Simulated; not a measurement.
Before relaxation, 1 HBr a cell, upright, over a top Ta site (Ta, Fm-3m (No. 225), (1 1 1) face):

```xyz
14
Lattice="5.9137 0.0000 0.0000 -2.9568 5.1214 0.0000 0.0000 0.0000 24.3575" Properties=species:S:1:pos:R:3 pbc="T T T"
Ta    1.4784    0.8536    8.0000
Ta    0.0000    3.4143    8.0000
Ta    4.4353    0.8536    8.0000
Ta    2.9568    3.4143    8.0000
Ta    2.9568    1.7071   10.4375
Ta    1.4784    4.2678   10.4375
Ta    0.0000    1.7071   10.4375
Ta   -1.4784    4.2678   10.4375
Ta   -1.4784    2.5607   12.8747
Ta    0.0000    0.0000   12.8747
Ta    1.4784    2.5607   12.8747
Ta    2.9568    0.0000   12.8747
Br    2.9568    0.0000   16.8747
H     2.9568    0.0000   18.4037
```

These are results of an electronic-structure code, DFT PBE+D3(BJ), scalar-relativistic, plane waves, PAW, not measurements. Plane waves to 420 eV, a k mesh through Γ of 4×4×1 on the computed 14-atom cell and Gaussian smearing (0.10 eV); no spin polarisation. The cell repeats along c with a dipole correction in the vacuum.

Atoms 1, 2, 3, 4 (counted from 1) are held. The cell is fixed. Force threshold 0.04 eV/Å.

Q: Where does it end?

A: The energy falls by 0.113 eV in 6 steps, to:

```yaml
crystal:
  lattice:
    - [5.91368, 0.00000, 0.00000]
    - [-2.95684, 5.12140, 0.00000]
    - [0.00000, 0.00000, 24.35750]
  atoms:
    - { symbol: Ta, position: [0.33333, 0.16667, 0.32844] }
    - { symbol: Ta, position: [0.33333, 0.66667, 0.32844] }
    - { symbol: Ta, position: [0.83333, 0.16667, 0.32844] }
    - { symbol: Ta, position: [0.83333, 0.66667, 0.32844] }
    - { symbol: Ta, position: [0.66696, 0.33392, 0.42846] }
    - { symbol: Ta, position: [0.66696, 0.83304, 0.42846] }
    - { symbol: Ta, position: [0.16667, 0.33333, 0.42873] }
    - { symbol: Ta, position: [0.16608, 0.83304, 0.42846] }
    - { symbol: Ta, position: [0.00007, 0.49993, 0.52884] }
    - { symbol: Ta, position: [0.00007, 0.00014, 0.52884] }
    - { symbol: Ta, position: [0.49986, 0.49993, 0.52884] }
    - { symbol: Ta, position: [0.50000, 0.00000, 0.52763] }
    - { symbol: Br, position: [0.50000, 0.00000, 0.67442] }
    - { symbol: H, position: [0.50000, 0.00000, 0.73376] }
```

The end is the local minimum or symmetric point that this start leads to. The slab is only 4.8 Å thick, so the energy isn't converged with thickness.

Spin–orbit coupling is left out, which can shift energies with elements as heavy as these.

The reference crystal is the fcc form of Ta, which isn't its usual structure.

Cost: 1 run of about 2 core-minutes, on Intel Xeon Platinum 8488C (Sapphire Rapids) (shared hosts).